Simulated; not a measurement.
The system is ScS.

```xyz
2
Lattice="0.0000 2.5830 2.5830 2.5830 0.0000 2.5830 2.5830 2.5830 0.0000" Properties=species:S:1:pos:R:3 pbc="T T T"
Sc    2.5830    2.5830    2.5830
S     0.0000    0.0000    0.0000
```

Base run:

- Program: an electronic-structure code
- Functional: PBEsol
- Potentials or basis: built-in PAW
- Cutoff: 420 eV (not typed: the program's choice for these potentials)
- k mesh: 9 × 9 × 9
- Occupations: fermi-dirac, width 0.05 eV
- Spin: no spin polarisation

Its results: band gap on the k mesh none (metal or under the smearing width); pressure -1.2 GPa.

After a change of settings the same cell gave: band gap on the k mesh none (metal or under the smearing width); pressure 2.8 GPa. Which change was it?
A. functional from PBEsol to r2SCAN; cutoff from 420 eV (not typed: the program's choice for these potentials) to 500 eV (not typed: the program's choice for these potentials)
B. functional from PBEsol to BLYP
C. functional from PBEsol to LDA
D. functional from PBEsol to RPBE

A.

Caveats: the PAW data sets come from PBE, with cores solved anew for the run's functional, which leaves a small shift of forces and pressure.

Run times: 13 timed runs behind this (inputs of 2 atoms) needed 0.51 to 3.6 s of wall time each (median 1.1 s), on 2 threads of Arm Neoverse V2. The hosts were shared with other jobs. The program was a development build.
